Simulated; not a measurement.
Crystal: Rh.

```xyz
2
Lattice="2.7310 0.0000 0.0000 -1.3655 2.3651 0.0000 0.0000 0.0000 4.4285" Properties=species:S:1:pos:R:3 pbc="T T T"
Rh    0.0000    1.5767    1.1071
Rh    1.3655    0.7884    3.3214
```

This isn't the form of Rh at room conditions, which is fcc.

Base run:

| Property | Result |
| --- | --- |
| Program | unnamed code |
| Functional | r2SCAN |
| Potentials or basis | all-electron LAPW, scalar-relativistic |
| Cutoff | 270 eV (chosen from the basis error) |
| Basis error allowed | 0.001 eV/atom |
| k mesh | 11 × 11 × 6 |
| Occupations | fermi-dirac, width 0.05 eV |
| Spin | no spin polarisation |

Its results: pressure -9.6 GPa.

**Question.** The run is repeated on the same cell with these changes: functional from r2SCAN to LDA. What comes out?

**Answer.** Pressure -19.4 GPa.

Wall times with 2 atoms in the input: r2SCAN band structure, 7.9 s on one thread of AMD EPYC 9R45 (Zen 5); LDA band structure, 37 s on one thread of Intel Xeon at 2.7 GHz. This isn't a like-for-like benchmark. The hosts were shared, and the program was a development build.
